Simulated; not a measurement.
# C (P-1): further runs

The runs below take C through single point, with HSE06 form with a typed share of exact exchange.

All numbers are computed with an electronic-structure code; they aren't measurements. Logs are shortened: lines on timing, memory, paths and dates and some standing lists are left out, and cuts for length are marked.

**1. The cell of the first run**

The typed cell holds 2 atoms: a = 2.522 Å, b = 2.522 Å, c = 2.522 Å, α = 60.00°, β = 60.00°, γ = 60.00°.

This isn't the form of C at room conditions, which is graphite.

**2. Single point, HSE06 form with a typed share of exact exchange (all atoms moved at random, sigma 0.25 Å a component)**

Contents of input.yaml:

```yaml
crystal:
  lattice:
    - [0.0, 1.7834, 1.7834]
    - [1.7834, 0.0, 1.7834]
    - [1.7834, 1.7834, 0.0]
  atoms:
    - { symbol: C, position: [0.49248239, 0.38838295, 0.46666113] }
    - { symbol: C, position: [0.75751761, 0.86161705, 0.78333887] }
hamiltonian:
  xc: { exchange: pbe, correlation: pbe, exx: { coeff: 0.25, omega: 0.2 } }
  pseudopotentials: { kind: paw }
kpoints:
  mp_grid: { grid: [7, 7, 7] }
scf:
  occupations: { method: fermi_dirac, width: 0.05 }
output:
  forces: true
  stress: true
  eigenvalues: true
  write_density: true
  write_potential: true
  elf: true
  volumetric_format: npy
```

Potentials or basis: built-in PAW.

Command:

```console
dft run input.yaml --threads 2 --pin off --max-ram 5632MiB --backend cpu --events-out ev --progress --plain --runs-dir out
```

Output:

```text
Warning: output.stress: scf.convergence.dr2_threshold = 1e-7 eV (the SCF's general default) is looser than the 2e-10 eV advised for a printed stress (1e-10 eV for each atom of the cell: 2). What an SCF threshold leaves in a stress goes as its square root, and in the free energy as the threshold itself, and one threshold admits the most on a small cell: of the crystals measured, under no hybrid functional and no lock of the moments, on runs that ended without the residual-converged pass, on stresses that held no estimate of that error, the worst erred by over 100 MPa in a component at 1e-7 eV an atom and by under 5 at 1e-10. Set scf.convergence.dr2_threshold to 2e-10 eV or tighter. The threshold is an SCF's pass mark: one that does not reach it within its budget of iterations ends unconverged, or closes short of it on a stop that the run arms, and scf.convergence.dr2_threshold's page says what that costs each kind of run
Warning: output.stress: scf.exx.energy_threshold = 1e-6 eV is looser than the 2e-8 eV advised for a stress under a hybrid functional (1e-8 eV for each atom of the cell: 2). Every SCF of the exchange loop can meet its threshold on dr2 while the loop round them stops early: no threshold on dr2 bounds what that leaves in the stress. Set scf.exx.energy_threshold to 2e-8 eV or tighter. The threshold is the loop's pass mark: a loop that does not reach it within its budget of cycles ends unconverged, and scf.exx.energy_threshold's page has the law
Warning: RAYON_NUM_THREADS=2 ignored (pool sized by the plan → 2); use --threads N
Engine: dft, aarch64-unknown-linux-gnu
Pseudopotentials: kind: paw
Pseudopotential: C, paw, valence charge 4, recommended cutoff 420 eV (normal), C.paw
Functional definition: unnamed
  parameter a_1 = 0.25
  parameter omega_1 = 0.2/angstrom
  exchange = pbe_x + (-a_1)*pbe_x_sr(omega_1) + a_1*exact_x_sr(omega_1)
  correlation = pbe_c
Crystal: 2 atoms, lattice volume = 11.344 Å³
Basis set: ecut = 420 eV, 229 PW (Γ), exchange–correlation on 36×36×36 points (8 copies of the dense FFT grid, shifted against one another)
Bands: 8, of which v1, the nominal top of the filled ones, is band 4 counted from 1 (3 counted from 0)
Symmetry: 2 space group operations
Space group: P-1 (ITA 2), of the structure as read, at distance tolerance 2.2e-5 Å
k-points: 172 of 343
Non-local potential: C, projectors of the file, l = 0: 2, l = 1: 2, l = 2: 1
PAW form: soft (Blöchl's): semilocal exchange-correlation on the pseudo side does not see the compensation charge
PAW frozen core: C, regenerated for the run's functional, and the local potential with it (the file was generated under x = pbe(κ = 0.804, μ = 0.2195149727645171), c = pbe(β = 0.06672455060314922))
PAW one-centre angular grid: C, 110 points (default); XC on 64 Gauss nodes
Initial density: superposition of atomic densities (neutral atoms: chi_scale 0, normalization atom), corrected by the library's trained network
Initial wavefunctions: pseudopotential atomic-orbital guess
Functional: x = pbe(κ = 0.804, μ = 0.2195149727645171), c = pbe(β = 0.06672455060314922), warm-up for x = pbe(κ = 0.804, μ = 0.2195149727645171) + 0.25 (exact − pbe) at short range (hse, ω = 0.2 Å⁻¹), c = pbe(β = 0.06672455060314922)
SCF iter   1: F=—  HF=-497.717202 eV  |F-HF|=—  |Δ(HF+E_count)|=         —  Δρ=2.22e-2  dr2=2.77e-2  ethr=1.77e-3  ⟨swp⟩=6.4  Hψ=6209  notcnv=0
preconditioner: auto → none  [metal: Δε(μ)=0.020 eV  Ē_g=19.470 eV  σ=0.050 eV  W_gap=0.10  n_scr=0 (ndim 8)  ℏωp=31.2 eV  f_vac=0.000  D(μ)=0.27/eV (n_scr^D=0)]
SCF iter   2: F=—  HF=-497.710917 eV  |F-HF|=—  |Δ(HF+E_count)|=   6.28e-3  Δρ=9.38e-3  dr2=3.64e-3  ethr=3.46e-4  ⟨swp⟩=2.2  Hψ=2792  notcnv=0  defer=15
iter 3 solved again at ethr=8.27e-7 eV; its pass at ethr=4.55e-5 eV (dr2=6.61e-5 eV) is discarded
SCF iter   3: F=—  HF=-497.711018 eV  |F-HF|=—  |Δ(HF+E_count)|=   1.00e-4  Δρ=1.49e-3  dr2=6.69e-5  ethr=8.27e-7  ⟨swp⟩=2.3  Hψ=4513  notcnv=0  defer=1
SCF iter   4: F=—  HF=-497.711050 eV  |F-HF|=—  |Δ(HF+E_count)|=   3.27e-5  Δρ=9.55e-5  dr2=5.03e-7  ethr=8.27e-7  ⟨swp⟩=2.0  Hψ=2108  notcnv=0  defer=1
SCF iter   5: F=—  HF=-497.711050 eV  |F-HF|=—  |Δ(HF+E_count)|=   9.64e-9  Δρ=2.08e-5  dr2=1.98e-8  ethr=6.28e-9  ⟨swp⟩=3.0  Hψ=2418  notcnv=0  defer=1
SCF iter   6: F=-497.711050 eV  HF=-497.711050 eV  |F-HF|=3.60e-11  |Δ(HF+E_count)|=   1.57e-8  Δρ=2.32e-6  dr2=3.20e-10  ethr=2.48e-10  ⟨swp⟩=3.0  Hψ=2542  notcnv=0  defer=1
SCF 1 converged in 6 iterations: F = -497.711050 eV  dr2 = 3.20e-10
Initial density: handed on by an earlier stage of this run
Initial wavefunctions: those handed on with the density
Functional: x = pbe(κ = 0.804, μ = 0.2195149727645171) + 0.25 (exact − pbe) at short range (hse, ω = 0.2 Å⁻¹), c = pbe(β = 0.06672455060314922)
Exchange kernel: α = 0.2500, screened, ω = 0.2000 Å⁻¹, Wigner–Seitz truncation, v(0) = 1117.0789 eV·Å³, q-mesh 7×7×7, nearest image of the exchange supercell L = 17.65 Å, pair-density grid 12×12×12, without the augmentation charges, whose exchange is taken in its separable form by FFT convolution over the k-point mesh (sized by the pseudopotential files, 15×15×15 at the most), smooth part of the exact exchange by density-matrix convolution
Frozen-core exchange: fock
iter 1 solved again at ethr=6.25e-5 eV; its pass at ethr=1.00e-1 eV (dr2=5.00e-3 eV) is discarded
SCF iter   1: F=—  HF=-497.631389 eV  |F-HF|=—  |Δ(HF+E_count)|=         —  Δρ=1.08e-2  dr2=6.18e-3  ethr=6.25e-5  ⟨swp⟩=4.4  Hψ=6980  notcnv=0
preconditioner: auto → none  [metal: Δε(μ)=0.069 eV  Ē_g=21.952 eV  σ=0.050 eV  W_gap=0.33  n_scr=0 (ndim 8)  ℏωp=31.2 eV  f_vac=0.000  D(μ)=0.19/eV (n_scr^D=0)]
SCF iter   2: F=—  HF=-497.634494 eV  |F-HF|=—  |Δ(HF+E_count)|=   3.10e-3  Δρ=5.10e-3  dr2=1.37e-3  ethr=6.25e-5  ⟨swp⟩=2.1  Hψ=2113  notcnv=0  defer=3
SCF iter   3: F=—  HF=-497.634631 eV  |F-HF|=—  |Δ(HF+E_count)|=   1.37e-4  Δρ=6.33e-4  dr2=2.51e-5  ethr=1.28e-5  ⟨swp⟩=2.4  Hψ=2759  notcnv=0  defer=2
SCF iter   4: F=-497.634643 eV  HF=-497.634643 eV  |F-HF|=1.79e-7  |Δ(HF+E_count)|=   1.22e-5  Δρ=1.31e-4  dr2=9.58e-7  ethr=2.01e-7  ⟨swp⟩=3.0  Hψ=2609  notcnv=0
SCF 2 stopped early in 4 iterations: F = -497.634643 eV  dr2 = 9.58e-7
  Residual-converged pass: ⟨swp⟩=3.6  Hψ=2871  notcnv=0  max |occ|·‖R‖ = 6.7e-6 eV (tolerance 6.7e-6 eV)  dr2=9.63e-7  dr2_onsite=6.30e-9  max |Δocc| = 3.9e-9
hybrid outer 1: dexx = +6.623e-3 eV, tail = 1.03e-5 eV
Exchange kernel: α = 0.2500, screened, ω = 0.2000 Å⁻¹, Wigner–Seitz truncation, v(0) = 1117.0789 eV·Å³, q-mesh 7×7×7, nearest image of the exchange supercell L = 17.65 Å, pair-density grid 12×12×12, without the augmentation charges, whose exchange is taken in its separable form by FFT convolution over the k-point mesh (sized by the pseudopotential files, 15×15×15 at the most), smooth part of the exact exchange by density-matrix convolution
Frozen-core exchange: fock
SCF iter   1: F=—  HF=-497.634631 eV  |F-HF|=—  |Δ(HF+E_count)|=         —  Δρ=6.22e-5  dr2=2.13e-7  ethr=6.41e-7  ⟨swp⟩=4.3  Hψ=3862  notcnv=0
preconditioner: auto → none  [insulator: Δε(μ)=0.221 eV  Ē_g=21.964 eV  σ=0.050 eV  W_gap=0.59  n_scr=0 (ndim 8)  ℏωp=31.2 eV  f_vac=0.000  D(μ)=0.09/eV (n_scr^D=0)]
SCF iter   2: F=—  HF=-497.634631 eV  |F-HF|=—  |Δ(HF+E_count)|=   7.43e-8  Δρ=2.81e-5  dr2=3.53e-8  ethr=2.58e-9  ⟨swp⟩=3.1  Hψ=2688  notcnv=0  defer=2
SCF iter   3: F=-497.634631 eV  HF=-497.634631 eV  |F-HF|=6.84e-11  |Δ(HF+E_count)|=   3.98e-9  Δρ=3.64e-6  dr2=6.33e-10  ethr=4.39e-10  ⟨swp⟩=3.2  Hψ=2759  notcnv=0  defer=3
SCF 3 converged in 3 iterations: F = -497.634631 eV  dr2 = 6.33e-10
  Residual-converged pass: ⟨swp⟩=2.9  Hψ=2366  notcnv=0  max |occ|·‖R‖ = 2.4e-6 eV (tolerance 2.4e-6 eV)  dr2=6.39e-10  dr2_onsite=1.56e-11  max |Δocc| = 7.4e-13
hybrid outer 2: dexx = +1.447e-7 eV, tail = 4.13e-9 eV, Δε = 2.92e-3 eV (about 6.35e-5 eV left of the loop's levels), ΔF = 2.71e-3 eV/Å (tail 3.10e-4)
hybrid SCF converged: 2 outer / 7 inner (+6 warm-up), last move |dexx| = 1.45e-7 eV, tail = 4.13e-9 eV
Stability not checked: this state was not tested for a lower state beside it, because the functional holds exact exchange (a hybrid, or Hartree-Fock), whose exchange loop this test does not read (fock_operator; see scf.lower_state_search)
Free energy (F): -497.634631 eV
Frozen-core exchange: fock
Harris-Foulkes:  -497.634631 eV  (|F-HF|=6.84e-11)
Internal energy: -497.633835 eV  (E = F + TS)
E sigma→0 (E₀):  -497.634233 eV
Entropy (-TS):   -0.000796 eV (-0.398 meV/atom)
Fermi energy:    13.740133 eV
--- Per-component energies (eV) ---
  E_band       = 21.328082
  E_kinetic    = 189.231252
  E_local      = -135.625815  (includes V_loc(G=0)·N_el)
  E_nonlocal   = 56.147567
  E_hartree    = 29.329697
  E_xc         = -79.223269
  E_vxc        = -97.341312  (∫ρ·V_xc dr)
  E_exx        = -18.381977  (= α·E_x^exact, valence–valence)
  E_paw        = -199.352393  (= ΣΔE_a)
  E_vpaw       = -12.978877  (= ΣTr[D̂ρ^β])
  E_aug_tail   = 0.000015  (compensation charges beyond the density's cutoff)
  E_ewald      = -339.724454
  E_core_change = -0.034457  (= ΣΔE_core)
  E_smearing   = -0.000796  (= −TS)
  E_closure    = 0.000000  (closes the sum)
  Σ components = -497.634631   (vs F -497.634631, Δ=0.00e0)
--- Forces (eV/Å), atoms counted from 1 ---
  atom   1  C      7.83348495   -11.48078214     6.59554975
  atom   2  C     -7.83348495    11.48078214    -6.59554975
  max |Σ_I F_I| component: 0.00e0 eV/Å
--- Stress (GPa, compression-positive) ---
       57.736548      38.098624      72.113200
       38.098620     122.095037      33.777478
       72.113205      33.777469      63.663090
  P = ⅓ Tr σ = 81.1649 GPa (811.649 kbar)
--- Band table (eV; the first three rows and the last of 172) ---
  k-point 0: bands = ["-11.1081", "6.1225", "12.8811", "14.2977", "17.5268", "22.9240", "24.6276", "29.5172"]
  k-point 1: bands = ["-10.5213", "5.2346", "11.7159", "12.9343", "18.1658", "22.0277", "26.2768", "30.6410"]
  k-point 2: bands = ["-8.8017", "2.4776", "8.7205", "12.6510", "18.8067", "20.6669", "28.5046", "31.4567"]
  k-point 171: bands = ["-5.2818", "-0.9031", "5.5830", "9.5734", "18.8098", "22.3543", "29.5418", "31.0875"]
```

Wall time 15 s (2 threads of Arm Neoverse V1, shared host); peak memory 0.56 GiB.

What came out:

* Free energy: -497.6346 eV
* Pressure: 81.2 GPa
* Largest force: 15.384 eV/Å
* Band gap on the k mesh: none (metal or under the smearing width)

Forces on the atoms (eV/Å):
```
C     7.833 -11.481   6.596
C    -7.833  11.481  -6.596
```

Caveat: the k mesh is coarse (spacing up to 0.44 Å⁻¹), so the values aren't converged, least of all with exact exchange; the pressure on the cell as given is tens of GPa; the pressure holds a Pulay correction of +0.9 GPa for the finite cutoff; the PAW data sets come from PBE, with cores solved anew for the run's functional, which leaves a small shift of forces and pressure; forces of over 1 eV/Å show positions far from the minimum, so gaps and moduli don't describe the material at rest; the thresholds are loose for stress.

**3. Single point, HSE06 form with a typed share of exact exchange (all atoms moved at random, sigma 0.25 Å a component)**

Changes to input.yaml since step 2:

```diff
@@ -9,3 +9,3 @@
 hamiltonian:
-  xc: { exchange: pbe, correlation: pbe, exx: { coeff: 0.25, omega: 0.2 } }
+  xc: { exchange: pbe, correlation: pbe, exx: { coeff: 0.3, omega: 0.2 } }
   pseudopotentials: { kind: paw }
```

Potentials or basis: built-in PAW.

Command:

```console
dft run input.yaml --threads 2 --pin off --max-ram 5632MiB --backend cpu --events-out ev --progress --plain --runs-dir out
```

It took 14 s on 2 threads of Arm Neoverse V1, shared host; peak memory 0.56 GiB.

The run converged. Its results:

```yaml
Free_energy: -497.6284 eV
Pressure: 79.5 GPa
Largest_force: 15.393 eV/Å
Band_gap_on_the_k_mesh: none (metal or under the smearing width)
```

Forces on the atoms (eV/Å):
```
C     7.885 -11.458   6.594
C    -7.885  11.458  -6.594
```

Stress tensor (GPa, compression positive):
```
 56.56  39.67  72.55
 39.67 119.33  35.35
 72.55  35.35  62.69
```

Levels at points of the mesh, in eV from the Fermi level:
| k point | band 2 | band 3 | band 4 | band 5 | band 6 | band 7 |
| --- | --- | --- | --- | --- | --- | --- |
| (0.00, 0.00, 0.00) | -7.77 | -0.90 | 0.59 | 4.02 | 9.52 | 11.21 |

Caveat: the k mesh is coarse (spacing up to 0.44 Å⁻¹), so the values aren't converged, least of all with exact exchange; the pressure on the cell as given is tens of GPa; the pressure holds a Pulay correction of +0.9 GPa for the finite cutoff; the PAW data sets come from PBE, with cores solved anew for the run's functional, which leaves a small shift of forces and pressure; forces of over 1 eV/Å show positions far from the minimum, so gaps and moduli don't describe the material at rest; the thresholds are loose for stress.
